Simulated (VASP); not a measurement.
# MgSe: supercell bands unfolded

MgSe, Fm-3m (no. 225), 16 atoms in the cell. PBE, bands of a supercell unfolded onto the primitive cell; PAW potentials Se, Mg (PBE set).

## Input

INCAR.step1:
```
SYSTEM = MgSe
ALGO = Normal ; EDIFF = 1E-6
ENCUT = 450 ; GGA = PE
ISMEAR = 0 ; KPAR = 2
LASPH = .TRUE. ; LCHARG = .FALSE.
LREAL = .FALSE. ; LWAVE = .FALSE.
NBANDS = 11 ; NELM = 120
PREC = Accurate ; SIGMA = 0.02
```

INCAR.step2, as INCAR.step1 but for:
```
- KPAR = 2
- LREAL = .FALSE.
- LWAVE = .FALSE.
- NBANDS = 11
+ LREAL = Auto
+ LWAVE = .TRUE.
+ NBANDS = 46
+ NCORE = 4
```

INCAR.step3, as INCAR.step2 but for:
```
- LWAVE = .TRUE.
- NCORE = 4
- NELM = 120
+ ISTART = 1
+ LKPROJ = .TRUE.
+ LWAVE = .FALSE.
+ NELM = 3
+ NPAR = 1
```

KPOINTS.step1:
```
k-points
0
Gamma
  6 6 6
```

KPOINTS.step2:
```
k-points
0
Gamma
  3 3 3
```

POSCAR.prim:
```
MgSe
1.0
    0.0000000000      2.7255000000      2.7255000000
    2.7255000000      0.0000000000      2.7255000000
    2.7255000000      2.7255000000      0.0000000000
Se Mg
1 1
Direct
    0.5000000000      0.5000000000      0.5000000000
    0.0000000000      0.0000000000      0.0000000000
```

POSCAR.step1:
```
MgSe
1.0
    0.0000000000      2.7255000000      2.7255000000
    2.7255000000      0.0000000000      2.7255000000
    2.7255000000      2.7255000000      0.0000000000
Se Mg
1 1
Direct
    0.5000000000      0.5000000000      0.5000000000
    0.0000000000      0.0000000000      0.0000000000
```

POSCAR.step2:
```
MgSe
1.0
    0.0000000000      5.4510000000      5.4510000000
    5.4510000000      0.0000000000      5.4510000000
    5.4510000000      5.4510000000      0.0000000000
Se Mg
8 8
Direct
    0.2500000000      0.2500000000      0.2500000000
    0.2500000000      0.2500000000      0.7500000000
    0.2500000000      0.7500000000      0.2500000000
    0.2500000000      0.7500000000      0.7500000000
    0.7500000000      0.2500000000      0.2500000000
    0.7500000000      0.2500000000      0.7500000000
    0.7500000000      0.7500000000      0.2500000000
    0.7500000000      0.7500000000      0.7500000000
    0.0000000000      0.0000000000      0.0000000000
    0.0000000000      0.0000000000      0.5000000000
    0.0000000000      0.5000000000      0.0000000000
    0.0000000000      0.5000000000      0.5000000000
    0.5000000000      0.0000000000      0.0000000000
    0.5000000000      0.0000000000      0.5000000000
    0.5000000000      0.5000000000      0.0000000000
    0.5000000000      0.5000000000      0.5000000000
```

Commands (each step's output is kept before the next begins):
```
cat potpaw_PBE.64/Se/POTCAR potpaw_PBE.64/Mg/POTCAR > POTCAR
cp INCAR.step1 INCAR
cp KPOINTS.step1 KPOINTS
cp POSCAR.step1 POSCAR
mpirun -np 4 vasp_std > vasp.out
rm WAVECAR CHG
cp INCAR.step2 INCAR
cp KPOINTS.step2 KPOINTS
cp POSCAR.step2 POSCAR
mpirun -np 4 vasp_std > vasp.out
cp INCAR.step3 INCAR
mpirun -np 1 vasp_std > vasp.out
```

## Result

- Gap after unfolding (eV): 1.80
- Smallest direct gap after unfolding (eV): 2.60
- Mean change of the direct gaps against the primitive cell (eV): 0.000

Levels next to the gap by k point of the primitive cell, with the weight of each level there (of the pseudo-orbitals, which aren't normalised, so it needn't be 1 for a state of one k point):

| k point | Highest filled (eV) | Weight | Lowest empty (eV) | Weight | Gap there in the primitive cell (eV) |
|---|---|---|---|---|---|
| (0, 0, 0) | 3.23 | 1.09 | 5.83 | 1.24 | 2.60 |
| (-0.5, -0.5, 0) | 1.44 | 1.06 | 5.03 | 1.04 | 3.59 |
| (0.167, 0, 0) | 3.06 | 1.09 | 7.13 | 1.18 | 4.06 |
| (-0.333, -0.5, 0) | 1.69 | 1.07 | 6.02 | 1.03 |  |
| (-0.333, -0.333, 0) | 1.79 | 1.07 | 6.13 | 1.04 |  |
| (-0.5, 0, 0) | 2.65 | 1.08 | 7.06 | 1.09 | 4.41 |
| (-0.333, 0, 0) | 2.77 | 1.08 | 7.24 | 1.10 |  |
| (0.333, -0.333, 0) | 2.04 | 1.07 | 6.80 | 1.02 |  |
| (0.167, 0.167, 0) | 2.66 | 1.08 | 7.71 | 1.17 | 5.06 |
| (0.167, -0.5, 0) | 2.28 | 1.08 | 7.51 | 1.03 |  |
| (-0.167, 0.167, 0) | 3.03 | 1.09 | 8.36 | 1.15 | 5.33 |
| (0.333, 0.167, 0) | 2.29 | 1.07 | 7.68 | 1.06 | 5.39 |
| (-0.333, 0.167, 0) | 2.61 | 1.08 | 8.06 | 1.04 | 5.45 |
| (0.333, 0.167, -0.5) | 1.92 | 1.07 | 7.63 | 1.03 |  |
| (-0.333, 0.167, -0.5) | 0.83 | 1.06 | 6.81 | 1.04 |  |
| (-0.167, 0.167, -0.5) | 1.53 | 1.06 | 7.78 | 1.03 |  |

VASP 6.6.1 took 64 s on 4 cores (Intel Xeon Platinum 8259CL @ 2.50GHz (Skylake/Cascade Lake)), a shared host.
